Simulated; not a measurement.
Input, command and steps of a relaxation.

```yaml
crystal:
  lattice:
    - [1.7503958476, 1.0105915138, 5.9082795982]
    - [-1.7503958476, 1.0105915138, 5.9082795982]
    - [0.0, -2.0211830276, 5.9082795982]
  atoms:
    - { symbol: Ni, position: [0.0, 0.0, 0.0], spin: 1.62 }
    - { symbol: Cl, position: [0.258870523, 0.258870523, 0.258870523], spin: 0.23 }
    - { symbol: Cl, position: [0.741129477, 0.741129477, 0.741129477], spin: 0.23 }
basis:
  ecutwfc: 420
kpoints:
  mp_grid: { grid: [9, 9, 9] }
hamiltonian:
  xc: pbe
  dispersion: d3bj
scf:
  occupations: { method: gaussian, width: 0.02 }
output:
  forces: true
  stress: true
  eigenvalues: true
  populations: true
magnetization:
  spin_polarized: true
relax:
  adjacent_minimum: "off"
  f_tol: 0.01
  max_steps: 30
  cell: { stress_tol: 0.1, fix: [volume] }
```

```bash
dft run input.yaml --threads 1 --pin off --max-ram 2560MiB --backend cpu --events-out ev --progress --plain --runs-dir out
```

The calculation used DFT PBE+D3(BJ), scalar-relativistic, plane waves, PAW.

The volume is held at 1.06 times that of the relaxed cell.

Of 5 frames 4 are shown, positions in Å and forces in eV/Å; the SCF threshold varies from step to step. Steps run on the plane waves of an earlier cell, with a Pulay correction in the pressure. The basis is chosen afresh for the last frame, the zero of the energies, and at times for earlier ones too; energy and pressure step there, also at an unchanged geometry.

```xyz
3
Lattice="1.7504 1.0106 5.9083 -1.7504 1.0106 5.9083 0.0000 -2.0212 5.9083" Properties=species:S:1:pos:R:3:forces:R:3 pbc="T T T" step=1 free_energy_over_end_meV_per_atom=2.45 pressure_GPa=-2.16
Ni    0.0000    0.0000    0.0000    0.0000    0.0000    0.0000
Cl    0.0000    0.0000    4.5884    0.0000    0.0000    0.1827
Cl    0.0000    0.0000   13.1364    0.0000    0.0000   -0.1827
3
Lattice="1.7445 1.0072 5.9481 -1.7445 1.0072 5.9481 0.0000 -2.0144 5.9481" Properties=species:S:1:pos:R:3:forces:R:3 pbc="T T T" step=2 free_energy_over_end_meV_per_atom=0.47 pressure_GPa=-1.40
Ni    0.0000    0.0000    0.0000    0.0000    0.0000    0.0000
Cl    0.0000    0.0000    4.6397    0.0000    0.0000    0.0496
Cl    0.0000    0.0000   13.2046    0.0000    0.0000   -0.0496
3
Lattice="1.7373 1.0030 5.9976 -1.7373 1.0030 5.9976 0.0000 -2.0061 5.9976" Properties=species:S:1:pos:R:3:forces:R:3 pbc="T T T" step=3 free_energy_over_end_meV_per_atom=0.01 pressure_GPa=-0.87
Ni    0.0000    0.0000    0.0000    0.0000    0.0000    0.0000
Cl    0.0000    0.0000    4.6903    0.0000    0.0000   -0.0110
Cl    0.0000    0.0000   13.3025    0.0000    0.0000    0.0110
3
Lattice="1.7361 1.0023 6.0061 -1.7361 1.0023 6.0061 0.0000 -2.0047 6.0061" Properties=species:S:1:pos:R:3:forces:R:3 pbc="T T T" step=5 free_energy_over_end_meV_per_atom=0.00 pressure_GPa=-0.86
Ni    0.0000    0.0000    0.0000    0.0000    0.0000    0.0000
Cl    0.0000    0.0000    4.6965    0.0000    0.0000   -0.0010
Cl    0.0000    0.0000   13.3218    0.0000    0.0000    0.0010
```

The run took 83 s on 1 thread of Arm Neoverse V1, with other jobs on the host, peak memory 0.47 GiB.

The cell holds one magnetic atom, so it can only be ferromagnetic; an antiferromagnetic order may lie lower. An atom lies near a switch of its D3 coefficient C6 between reference coordination numbers, so the dispersion energy changes steeply there and can make or shift the minimum.